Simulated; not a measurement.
# Fe on a W site in WSe2

The calculation used DFT PBE+D3(BJ), scalar-relativistic, plane waves, PAW. Run with 420 eV cutoff, 2×2×2 k-mesh, Gaussian smearing of 0.01 eV, collinear spin.

Host crystal, relaxed:

```
CELL_PARAMETERS angstrom
3.27904 0.00000 0.00000
-1.63952 2.83973 0.00000
0.00000 0.00000 12.79282
ATOMIC_POSITIONS crystal
W 0.66667 0.33333 0.25002
W 0.33333 0.66667 0.74998
Se 0.33333 0.66667 0.38168
Se 0.66667 0.33333 0.88164
Se 0.33333 0.66667 0.11836
Se 0.66667 0.33333 0.61832
```

Supercell of 42 atoms, rows in host cell vectors: -1 -3 0; 3 2 0; 0 0 1. Atoms relax at the host's cell, keeping the symmetry that the supercell leaves at the site. The cell is small, so energies carry finite-size errors of tenths of an eV. The host's Kohn–Sham gap is 0.87 eV. Atoms are taken from and returned to the elements' standard states. Charged cells are corrected for image charges with the computed static dielectric tensor (mean 13.2) and aligned with the host's potential at far atoms (alignment terms reach 0.35 eV; the program doubts the alignment in some charges, where it is up to 0.35 eV). No band-filling term is added, and the Fermi level counts from the host's valence band top.

Spin-orbit coupling is left out, which matters for the bands and energies of heavy elements.

Defect: Fe on a W site set at (0.667, 0.333, 0.250) of the host cell. Before relaxation its nearest neighbours are 6 Se at 2.53 Å.

```json
{"charge": "+1", "E_f at the valence band top (eV)": "1.83", "over the neutral state (eV)": "-0.31", "moment (μB)": "1.00", "largest move (Å)": "0.12", "atoms near the site": "6 Se at 2.42 Å"}
{"charge": "0", "E_f at the valence band top (eV)": "2.13", "over the neutral state (eV)": "0.00", "moment (μB)": "2.00", "largest move (Å)": "0.12", "atoms near the site": "6 Se at 2.42 Å"}
{"charge": "-1", "E_f at the valence band top (eV)": "2.98", "over the neutral state (eV)": "0.85", "moment (μB)": "3.00", "largest move (Å)": "0.10", "atoms near the site": "3 Se at 2.42 Å, 3 Se at 2.46 Å"}
```

Among the charges computed the stable one is +1 at the valence band top, changing to 0 at 0.31 eV, changing to -1 at 0.85 eV. In charge +1 the cell has partly filled bands: a level of the defect may be part filled, the carrier may sit in the host's bands, or levels may cross between the k points, so transitions that involve it are doubtful. Without the alignment that the program doubts, the level (+1/0) would lie at -0.04 eV, outside the gap, so these runs don't decide whether the defect changes charge there.

Wall time of the runs with 42 atoms in the input, where recorded: PBE+D3(BJ) single point, 11 s; PBE+D3(BJ) relaxation (3 runs), 4.6 to 5.6 min each. They ran on 4 threads of Intel Xeon 6975P-C (Granite Rapids). Launch command: `dft run input.yaml --threads 4 --pin off --max-ram 10240MiB --backend cpu --events-out ev --progress --plain --runs-dir out`. This isn't a like-for-like benchmark. The machines were shared, and the program was a development build.
